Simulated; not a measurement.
# CdTe (F-43m): Mg in place of Cd, part 3 of 3

Aim: put Mg in place of Cd into a supercell of CdTe (F-43m) with 54 atoms, relax the atoms and find what it costs and how the neighbours respond.

DFT PBE, scalar-relativistic, plane waves, PAW. Earlier steps stand in the parts before.

## (4) More of the same log: Mg_Cd, charge +0, atoms relaxed at the host's cell

Output, continued (excerpt; [...] marks lines left out):

```text
[...]
--- Relaxed structure (3 steps of the walk, 3 accepted, 0 SCFs on fresh bases) ---
  F+E_penalty+E_count = -405024.18041466 eV   max|allowed force component| = 6.236e-3 eV/Å
  atoms:
    - { symbol: Mg, position: [0.6666666666666666, 0.6666666666666666, 0.6666666666666666] }
    - { symbol: Cd, position: [0.6664557967347048, 0.33403682886493835, 0.6664557967347048] }
[...]
    - { symbol: Te, position: [0.9166509065088364, 0.25000525338594337, 0.25000525338594337] }
    - { symbol: Te, position: [0.9166736358409848, 0.9166736358409849, 0.2500202323048635] }
    - { symbol: Te, position: [0.9166736358409848, 0.5832991626798334, 0.9166736358409848] }
    - { symbol: Te, position: [0.9166736358409848, 0.2500202323048635, 0.9166736358409848] }
    - { symbol: Te, position: [0.9166666666666666, 0.9166666666666666, 0.9166666666666666] }
```

Wall time 2.8 min (8 threads of Arm Neoverse V2, shared host); peak memory 12 GiB.

The steps of the relaxation:

| step | energy from step 1 (eV/cell) | largest force component (eV/Å) |
| --- | --- | --- |
| 1 | 0.0000 | 0.1072 |
| 2 | -0.0006 | 0.1094 |
| 3 | -0.0140 | 0.0062 |

Step 1 is the start.

The largest move, 0.04 Å, is shared by several atoms, Te28 among them.

Result: free energy -405024.180 eV, gap on the mesh 0.63 eV.

Density in a lattice plane of the grid's cell (edges 14.04 and 14.04 Å, at 0.666 of the third edge), which holds Mg and Cd.

Ten even steps from '0' (0.01 e/Å³) to '9' (25.68 e/Å³):
```
110000001100000011000000
000000000000000000000000
000000000000000000000000
000000000000000000000000
000000000000000000000000
400000024000000120000002
730000017300000071000001
000000000000000000000000
000000000000000000000000
000000000000000000000000
000000000000000000000000
000000000000000000000000
810000037100000371000003
320000003200000032000000
000000000000000000000000
000000000000000000000000
000000000000000000000000
000000000000000000000000
100000011000000110000001
920000029200000292000002
```
Columns run along the first of these edges and rows up along the second, over one cell in 24 and 20 even steps from the bottom left corner. Atoms in the plane (fractional): Mg at (0.67, 0.67), Cd at (0.67, 0.33), Cd at (0.67, 1.00), Cd at (0.33, 0.67), Cd at (0.33, 0.33), Cd at (0.33, 1.00), Cd at (1.00, 0.67), Cd at (1.00, 0.33), Cd at (1.00, 1.00).

ELF in the same plane.

Values, 12 rows by 12 columns:
```
0.18 0.17 0.63 0.61 0.18 0.17 0.63 0.61 0.18 0.17 0.63 0.61
0.52 0.05 0.52 0.63 0.52 0.05 0.57 0.65 0.58 0.05 0.51 0.63
0.18 0.05 0.05 0.17 0.18 0.05 0.04 0.22 0.21 0.04 0.05 0.17
0.90 0.18 0.52 0.19 0.88 0.19 0.58 0.27 0.22 0.21 0.58 0.18
0.19 0.17 0.63 0.61 0.19 0.18 0.63 0.64 0.27 0.22 0.65 0.61
0.51 0.05 0.51 0.63 0.52 0.05 0.50 0.63 0.58 0.04 0.57 0.63
0.19 0.05 0.05 0.18 0.19 0.05 0.05 0.18 0.19 0.05 0.05 0.17
0.90 0.18 0.52 0.19 0.88 0.19 0.52 0.19 0.88 0.18 0.52 0.18
0.18 0.17 0.63 0.61 0.19 0.18 0.63 0.61 0.19 0.17 0.63 0.61
0.52 0.05 0.52 0.63 0.52 0.05 0.51 0.63 0.52 0.05 0.52 0.63
0.18 0.05 0.05 0.17 0.18 0.05 0.05 0.17 0.18 0.05 0.05 0.17
0.91 0.18 0.52 0.18 0.90 0.19 0.51 0.19 0.90 0.18 0.52 0.18
```
Columns run along the first of these edges and rows up along the second, over one cell in 12 and 12 even steps from the bottom left corner. Atoms in the plane (fractional): Mg at (0.67, 0.67), Cd at (0.67, 0.33), Cd at (0.67, 1.00), Cd at (0.33, 0.67), Cd at (0.33, 0.33), Cd at (0.33, 1.00), Cd at (1.00, 0.67), Cd at (1.00, 0.33), Cd at (1.00, 1.00).

Both are smooth fields of the valence electrons: close to the nuclei they are not physical.

Maxima of ELF outside the ion cores: 0.85 on the Mg–Te line, 1.4 Å from Mg; 0.70 beside Te, off the lines to its neighbours, 1.3 Å from Te.

## (5) The neighbours

| state | neighbours of the first change (round the atom where it ends) | largest move from the ideal sites (Å) | cell moment (μB) | gap on the mesh (eV) |
| --- | --- | --- | --- | --- |
| ideal sites | 4 Te at 2.87 Å |  | 0.00 |  |
| charge 0 | 4 Te at 2.83 Å | 0.04 | 0.00 | 0.63 |

## (6) Outcome

What follows sums up all 3 parts.

```
                 quantity     value
formation energy, neutral  -0.82 eV
    largest move, neutral    0.04 Å
```

What this shows: With atoms taken from and given to the elements' standard states, the neutral defect gains 0.82 eV; that is one limit of the chemical potentials, and it holds no correction for gases. A gain means that this limit lies outside the range in which the host is stable, or that the atom binds strongly. In the neutral cell the 4 nearest neighbours move in by 0.04 Å on average. A cell of 54 atoms is small: the defect feels its images, and no test of size was made.
